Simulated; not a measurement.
MnIr: all-electron results

```
Mn Ir
1.0
     2.72590    0.00000    0.00000
     0.00000    2.72590    0.00000
     0.00000    0.00000    3.64300
Mn Ir
1 1
Direct
  0.50000 0.50000 0.50000
  0.00000 0.00000 0.00000
```

Atoms are numbered in the order listed.

The cell comes from COD entry 1537920, which wasn't checked; take it as a given geometry.

The magnetic state is the one reached from the start moments; no search over orders was made, so it needn't be the ground state.

No spin–orbit coupling, which matters for the heavy atoms here.

Methods: DFT, PBE, all-electron LAPW, scalar-relativistic; DFT, PBE, PAW with the program's default frozen-core files, scalar-relativistic; DFT, PBE, all-electron PAW with datasets made for the crystal, scalar-relativistic.

For LAPW: a Γ-centred 13×13×10 k mesh, Fermi–Dirac smearing of 0.05 eV, basis error target 0.25 meV/atom, spin-polarised from start moments Mn1 4 μB. PAW takes a cutoff of 420 eV at this cell. The crystal-made all-electron datasets (AE datasets) take a cutoff of 300 eV at this cell. The runs share mesh, smearing and spin set-up. Values come from LAPW unless marked.

```yaml
Pressure_at_this_cell: -10.42 GPa
Band_gap: "none: bands cross the Fermi level, a metal"
Stress_xx_yy_zz_compression_positive: -12.71, -12.71, -5.85 GPa
Moment_of_the_cell: 1.56 μB
Moments_in_the_spheres: Mn1 1.72, Ir2 -0.16 μB
Density_of_states_at_the_Fermi_level_0.2_eV_bin: 2.39 states/eV per cell
Löwdin_charges_with_0.39_e_of_the_cell_spilling_out_of_the_atomic_basis_so_their_sizes_and_signs_hang_on_that_basis: Mn1 0.31, Ir2 0.08 e
Bader_charges_from_the_PAW_run: Mn1 +0.66, Ir2 -0.66 e
Contact_hyperfine_fields_crystal-made_datasets: Mn1 -11.3, Ir2 -61.3 T, core polarisation included, positive along the moment of the spin-up electrons
Volume_per_atom: 91.3 bohr³
```

Cost: 3 timed runs behind this (inputs of 2 atoms) took 70 s to 4.8 min of wall time each, on one thread of Arm Neoverse V1. Launch command: `dft run input.yaml --threads 1 --pin off --max-ram 3072MiB --backend cpu --events-out ev --progress --plain --runs-dir out`. The hosts were shared, and the program was a development build.
